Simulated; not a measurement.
C:

```
C
1.0
     2.12732   -1.22828    0.00000
     2.12732    1.22828    0.00000
    -1.37907    0.00000    3.50283
C
2
Direct
  0.16664 0.16664 0.99991
  0.83336 0.83336 0.00009
```

This is a stacking variant of graphite.

A run of the program on this cell left the log below. Logs are shortened: lines on timing, memory, paths and dates and some standing lists are left out, and cuts for length are marked.

```text
Warning: RAYON_NUM_THREADS=2 ignored (pool sized by the plan → 2); use --threads N
Engine: dft, aarch64-unknown-linux-gnu
Pseudopotentials: kind: paw
Pseudopotential: C, paw, valence charge 4, recommended cutoff 420 eV (normal), C.paw
Functional definition: PBEsol
  exchange = pbesol_x
  correlation = pbesol_c
Crystal: 2 atoms, lattice volume = 18.305 Å³
Basis set: ecut = 420 eV, 359 PW (Γ), exchange–correlation on 36×36×54 points (8 copies of the dense FFT grid, shifted against one another)
Bands: 8, of which v1, the nominal top of the filled ones, is band 4 counted from 1 (3 counted from 0)
Symmetry: 4 space group operations
Space group: C2/m (ITA 12), of the structure as read, at distance tolerance 2.6e-5 Å
k-points: 371 of 1352
Non-local potential: C, projectors of the file, l = 0: 2, l = 1: 2, l = 2: 1
PAW form: soft (Blöchl's): semilocal exchange-correlation on the pseudo side does not see the compensation charge
PAW frozen core: C, regenerated for the run's functional, and the local potential with it (the file was generated under x = pbe(κ = 0.804, μ = 0.2195149727645171), c = pbe(β = 0.06672455060314922))
PAW one-centre angular grid: C, 110 points (default); XC on 64 Gauss nodes
Initial density: superposition of atomic densities (neutral atoms: chi_scale 0, normalization atom), corrected by the library's trained network
Initial wavefunctions: pseudopotential atomic-orbital guess
Functional: x = pbesol(κ = 0.804, μ = 0.12345679012345678), c = pbesol(β = 0.046)
SCF iter   1: F=—  HF=-493.381781 eV  |F-HF|=—  |Δ(HF+E_count)|=         —  Δρ=3.33e-3  dr2=1.08e-3  ethr=1.77e-3  ⟨swp⟩=4.2  Hψ=19352  notcnv=0
preconditioner: auto → none  [insulator: Δε(μ)=0.916 eV  Ē_g=18.278 eV  σ=0.050 eV  W_gap=1.00  n_scr=2 (ndim 8)  ℏωp=24.5 eV  f_vac=0.025  D(μ)=0.00/eV (n_scr^D=0)  ε∞_Penn≈2.8]
SCF iter   2: F=—  HF=-493.382154 eV  |F-HF|=—  |Δ(HF+E_count)|=   3.73e-4  Δρ=1.43e-3  dr2=1.60e-4  ethr=1.35e-5  ⟨swp⟩=2.7  Hψ=7409  notcnv=0
SCF iter   3: F=—  HF=-493.382222 eV  |F-HF|=—  |Δ(HF+E_count)|=   6.83e-5  Δρ=2.38e-4  dr2=4.09e-6  ethr=2.00e-6  ⟨swp⟩=2.5  Hψ=4442  notcnv=0
SCF iter   4: F=—  HF=-493.382224 eV  |F-HF|=—  |Δ(HF+E_count)|=   1.49e-6  Δρ=4.75e-5  dr2=1.56e-7  ethr=5.11e-8  ⟨swp⟩=3.0  Hψ=4554  notcnv=0
iter 5 did not close the SCF: its close was put off for the readings that it lacked (scf_convergence_deferred on its scf_iter line)
SCF iter   5: F=-493.382224 eV  HF=-493.382224 eV  |F-HF|=1.26e-9  |Δ(HF+E_count)|=   3.88e-7  Δρ=5.20e-6  dr2=3.90e-9  ethr=1.95e-9  ⟨swp⟩=2.1  Hψ=4337  notcnv=0
SCF iter   6: F=-493.382224 eV  HF=-493.382224 eV  |F-HF|=1.43e-10  |Δ(HF+E_count)|=  3.29e-10  Δρ=1.60e-6  dr2=2.88e-10  ethr=4.88e-11  ⟨swp⟩=5.4  Hψ=14234  notcnv=0
SCF 1 converged in 6 iterations: F = -493.382224 eV  dr2 = 2.88e-10
  greatest PAW one-centre occupation: 0.673 electrons in one spin orbital (limit 2), on the C atom at site 1 (counted from 0), in its partial waves of l = 0
relax step   1: F+E_penalty+E_count = -493.38222418 eV  Δ(F+E_penalty+E_count) = +0.000e0 eV  max|allowed force component| = 3.909e-3 eV/Å  Δτ_max = 0.0000 Å  P = +0.902 GPa  Ω = 18.305 Å³  (6 SCF iters, dr2 threshold 1.00e-7 eV, accepted)
[... 135 lines left out ...]
SCF converged after 6 iterations
Free energy (F): -493.307931 eV
Harris-Foulkes:  -493.307931 eV  (|F-HF|=1.14e-13)
Internal energy: -493.307671 eV  (E = F + TS)
E sigma→0 (E₀):  -493.307801 eV
Entropy (-TS):   -0.000260 eV (-0.130 meV/atom)
Fermi energy:    8.796913 eV
--- Per-component energies (eV) ---
  E_band       = -4.270471
  E_kinetic    = 183.485322
  E_local      = -245.635318  (includes V_loc(G=0)·N_el)
  E_nonlocal   = 55.226204
  E_hartree    = 67.939827
  E_xc         = -95.815548
  E_vxc        = -119.147206  (∫ρ·V_xc dr)
  E_paw        = -191.106139  (= ΣΔE_a)
  E_vpaw       = -14.079153  (= ΣTr[D̂ρ^β])
  E_aug_tail   = 0.000017  (compensation charges beyond the density's cutoff)
  E_ewald      = -267.444238
  E_core_change = 0.042201  (= ΣΔE_core)
  E_smearing   = -0.000260  (= −TS)
  E_closure    = 0.000000  (closes the sum)
  Σ components = -493.307931   (vs F -493.307931, Δ=0.00e0)
--- Forces (eV/Å), atoms counted from 1 ---
  atom   1  C      0.00278148     0.00000000    -0.00113236
  atom   2  C     -0.00278148    -0.00000000     0.00113236
  max |Σ_I F_I| component: 0.00e0 eV/Å
--- Stress (GPa, compression-positive) ---
       10.037920      -0.000000      -0.004959
       -0.000000       9.991321       0.000000
       -0.004958       0.000000       9.990793
  P = ⅓ Tr σ = 10.0067 GPa (100.067 kbar)
--- Band table (eV; the first three rows and the last of 371) ---
  k-point 0: bands = ["-11.4012", "2.8652", "5.7692", "5.7698", "14.0406", "17.2894", "17.2920", "20.2119"]
  k-point 1: bands = ["-11.3022", "2.1879", "5.7591", "5.7598", "15.1798", "17.2673", "17.2698", "20.2733"]
  k-point 2: bands = ["-11.0461", "0.8202", "5.7368", "5.7376", "17.2179", "17.2202", "17.8884", "20.4423"]
  k-point 370: bands = ["-5.6666", "-4.7521", "1.8750", "7.1230", "10.7572", "17.4676", "20.9720", "22.4197"]
--- Relaxed structure (8 steps of the walk, 8 accepted, 2 SCFs on fresh bases) ---
  F+E_penalty+E_count = -493.30793127 eV   max|allowed force component| = 2.781e-3 eV/Å   (the final SCF, on the basis selected at the relaxed cell)
  cell:  # Å, volume = 15.2232 Å³
    - [2.1140532137289374, -1.2205265448764424, -0.013047500365760792]
    - [2.1140532137289374, 1.2205265448764424, -0.013047500365760878]
    - [-1.3919529428031097, -1.2085830072413981e-16, 2.958532680494133]
  atoms:
    - { symbol: C, position: [0.1663867154068025, 0.1663867154068025, 0.9991465254217322] }
    - { symbol: C, position: [0.8336132845931974, 0.8336132845931974, 0.0008534745782678927] }
```

**Question.** Write the input and the command behind it.

**Answer.** Relaxation of cell and atoms with PBEsol, no spin polarisation. The files as run (others can give the same):

input.yaml
```yaml
crystal:
  lattice:
    - [2.1273203072, -1.22828244, 0.0]
    - [2.1273203072, 1.22828244, 0.0]
    - [-1.3790696309, 0.0, 3.5028300786]
  atoms:
    - { symbol: C, position: [0.16664447, 0.16664447, 0.99990696] }
    - { symbol: C, position: [0.83335553, 0.83335553, 9.304e-05] }
hamiltonian:
  xc: pbesol
  pseudopotentials: { kind: paw }
kpoints:
  mp_grid: { grid: [13, 13, 8] }
scf:
  occupations: { method: fermi_dirac, width: 0.05 }
output:
  forces: true
  stress: true
  eigenvalues: true
  write_density: true
  write_potential: true
  elf: true
  volumetric_format: npy
relax:
  f_tol: 0.01
  max_steps: 40
  cell: { stress_tol: 0.05, p_target: 10.0 }
```

Potentials or basis: built-in PAW.
Command:
```console
$ dft run input.yaml --threads 2 --pin off --max-ram 5632MiB --backend cpu --events-out ev --progress --plain --runs-dir out
```

Caveat: the volume moved by over 15 %; odd divisions of the mesh miss points on the zone boundary, where band edges often lie, so the gap on the mesh can be too wide; the plane-wave basis is chosen anew once the cell has moved, so the energies of steps on either side of that aren't comparable; the pressure holds a Pulay correction of +0.6 GPa for the finite cutoff; this functional lacks dispersion, which binds the layers, so the pressure and a relaxed spacing across them are unreliable; the PAW data sets come from PBE, with cores solved anew for the run's functional, which leaves a small shift of forces and pressure.

Timing: the PBEsol cell relaxation behind this (2 atoms in its input) took 17 s of wall time on 2 threads of Arm Neoverse V2, with a peak memory of 0.35 GiB. The host was shared with other jobs. The program was a development build.
